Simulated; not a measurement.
## TaRu: the effect of functional

Crystal: TaRu.

```
Ta Ru
1.0
     1.64302   -2.32590    0.00000
     1.64302    2.32590    0.00000
     0.00000    0.00000    4.13449
Ta Ru
1 1
Cartesian
  1.6430 0.0000 2.0672
  0.0000 0.0000 0.0000
```

The cell comes from a database or a generator and needn't be the stable form of this composition.

The cell isn't the ideal one: volume scaled by 0.98.

Alike in all runs:

| Item | Value |
| --- | --- |
| Program | unnamed code |
| Task | single point |
| Potentials or basis | built-in PAW |
| k mesh | 10 × 10 × 7 |
| Occupations | fermi-dirac, width 0.05 eV |
| Spin | no spin polarisation |

| functional | cutoff | pressure (GPa) |
| --- | --- | --- |
| LDA | 420 eV (not typed: the program's choice for these potentials) | -9.4 |
| PBEsol | 420 eV (not typed: the program's choice for these potentials) | -4.0 |
| r2SCAN | 500 eV (not typed: the program's choice for these potentials) | ? |

Task: What does the run with functional r2SCAN give?

Result: Pressure -0.2 GPa.

Caveats: the PAW data sets come from PBE, with cores solved anew for the run's functional, which leaves a small shift of forces and pressure.

Runs at the PBE level aren't shown here.

Wall-clock times with 2 atoms in the input: LDA single point, 9.2 s; PBEsol single point, 9.9 s; r2SCAN single point, 16 s. They ran on 2 threads of Intel Xeon at 2.5 GHz (Skylake/Cascade Lake). This isn't a like-for-like benchmark. The hosts were shared, so the times are rough. The program was a development build.
